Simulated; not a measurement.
Structure relaxation of CdPS3

Theory: DFT PBE, scalar-relativistic, plane waves, PAW. Cutoff 420 eV, Γ-centred k mesh, Gaussian smearing, no spin polarisation in the final step.

The start is a database structure of CdPS3, space group C2/m (No. 12).

```yaml
crystal:
  lattice:
    - [3.12678, -5.41552, 0.00000]
    - [3.12678, 5.41552, 0.00000]
    - [-2.01752, 0.00000, 6.79147]
  atoms:
    - { symbol: Cd, position: [0.33301, 0.66699, 0.00000] }
    - { symbol: Cd, position: [0.66699, 0.33301, 0.00000] }
    - { symbol: P, position: [0.05312, 0.05312, 0.16478] }
    - { symbol: P, position: [0.94688, 0.94688, 0.83522] }
    - { symbol: S, position: [0.39090, 0.08003, 0.24892] }
    - { symbol: S, position: [0.91997, 0.60910, 0.75108] }
    - { symbol: S, position: [0.23150, 0.23150, 0.75239] }
    - { symbol: S, position: [0.76850, 0.76850, 0.24761] }
    - { symbol: S, position: [0.60910, 0.91997, 0.75108] }
    - { symbol: S, position: [0.08003, 0.39090, 0.24892] }
```

Steps on the 6×6×4 mesh (10 atoms). 7 of 11 steps are shown, and the free energy counts from the last. Trial steps that were taken back and renewals of the plane-wave basis can be among the rows.

```tsv
step	ΔF (meV/atom)	V (Å³/atom)	P (GPa)	largest force component (eV/Å)
1	8.1	23.00	2.06	0.325
2	2.5	24.36	-0.12	0.044
3	1.4	24.47	-0.18	0.134
4	0.9	24.78	0.01	0.064
5	0.6	25.23	0.08	0.013
7	0.1	25.37	0.05	0.006
11	0.0	25.96	0.00	0.002
```

A final relaxation ran on a 6×6×4 mesh. The relaxed crystal, C2/m (No. 12):

Space group C2/m (No. 12). a = 6.297 Å, b = 10.908 Å, c = 7.824 Å, α = 90.00°, β = 104.95°, γ = 90.00°
```
atom site symmetry x y z
  Cd    4g         2  0.5000  0.1667  0.0000
   P    4i m  0.0479  0.0000  0.1492
   S    8j         1  0.7283  0.3441  0.2254
   S    4i m  0.2396  0.0000  0.7746
```

- Volume per atom: 26.0 Å³
- Density: 3.1 g/cm³
- Energy over the elements: -0.422 eV/atom
- Gap on the 6×6×4 mesh: 1.75 eV

The zero of energy is the elements' standard structures at the same level; no fitted shifts are applied.

The final run used a 6×6×4 mesh on its 10-atom cell and 0.02 eV smearing. No dispersion correction is applied, so the spacing between layers, chains or molecules is poorly fixed, and with it the volume and density.

A structure relaxed within its symmetry needn't be a true minimum.

Cost: 3 runs of about 8.2 core-minutes in all, on Arm Neoverse V2 (shared hosts).